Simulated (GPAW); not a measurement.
Crystal: TaRu.

```
Ta Ru
1.0
     1.65412   -2.34161    0.00000
     1.65412    2.34161    0.00000
     0.00000    0.00000    4.16242
Ta Ru
1 1
Direct
  0.50000 0.50000 0.50000
  0.00000 0.00000 0.00000
```

The cell comes from a database or a generator and needn't be the stable form of this composition.

```yaml
Program: GPAW 26.7.0
Task: relaxation of cell and atoms
Functional: PBEsol
Dispersion: D3(BJ)+ATM
Potentials_or_basis: PAW data sets generated in the run's folder for this functional
Cutoff: 600 eV
Basis: pw
k_mesh: 7 × 7 × 5
Occupations: fermi-dirac, width 0.05 eV
Spin: no spin polarisation
```

At the start: pressure -13.3 GPa; volume 16.12 Å³/atom.

Problem. Where does the relaxation end?

Solution. Over 19 steps the energy falls by 214.7 meV/atom and the volume is 15.14 Å³/atom (-6.1 %); space group P4/mmm (No. 123, to 0.05 Å).

The path:
| step | energy change (eV) | largest force (eV/Å) | pressure (GPa) | volume (Å³) |
| --- | --- | --- | --- | --- |
| 1 | 0.0000 | 0.0000 | -13.35 | 32.24 |
| 2 | -0.0579 | 0.0000 | -6.73 | 31.33 |
| 3 | -0.0767 | 0.0000 | 0.59 | 30.45 |
| 4 | -0.0780 | 0.0000 | 0.35 | 30.47 |
| 5 | -0.0841 | 0.0000 | -0.04 | 30.44 |
| 6 | -0.0851 | 0.0000 | -0.05 | 30.45 |
| 7 | -0.0880 | 0.0000 | -0.01 | 30.48 |
| 8 | -0.0923 | 0.0000 | 0.04 | 30.50 |
| 9 | -0.1976 | 0.0000 | -0.15 | 30.74 |
| 10 | -0.3521 | 0.0000 | -3.22 | 30.85 |
| 11 | -0.4212 | 0.0000 | -0.80 | 30.38 |
| 12 | -0.1580 | 0.0000 | 7.72 | 29.88 |
| 13 | -0.4266 | 0.0000 | -0.43 | 30.34 |
| 14 | -0.4271 | 0.0000 | -0.22 | 30.32 |
| 15 | -0.4272 | 0.0000 | -0.04 | 30.30 |
| 16 | -0.4273 | 0.0000 | 0.01 | 30.30 |
| 17 | -0.4281 | 0.0000 | 0.09 | 30.29 |
| 18 | -0.4289 | 0.0000 | 0.08 | 30.28 |
| 19 | -0.4293 | 0.0000 | 0.02 | 30.28 |

Final structure:
```
CELL_PARAMETERS angstrom
2.22168 -2.21986 0.00000
2.22168 2.21986 0.00000
0.00000 0.00000 3.07031
ATOMIC_POSITIONS crystal
Ta 0.50000 0.50000 0.50000
Ru 0.00000 0.00000 0.00000
```

Caveat: the real-space grid changes only in steps as the cell moves; pairwise dispersion overbinds metals, which lowers pressure and volume.

Time and hardware: the GPAW run behind this (2 atoms in its input) took 4.1 min of wall time on one thread of Intel Xeon 6975P-C (Granite Rapids). The host was shared with other jobs.
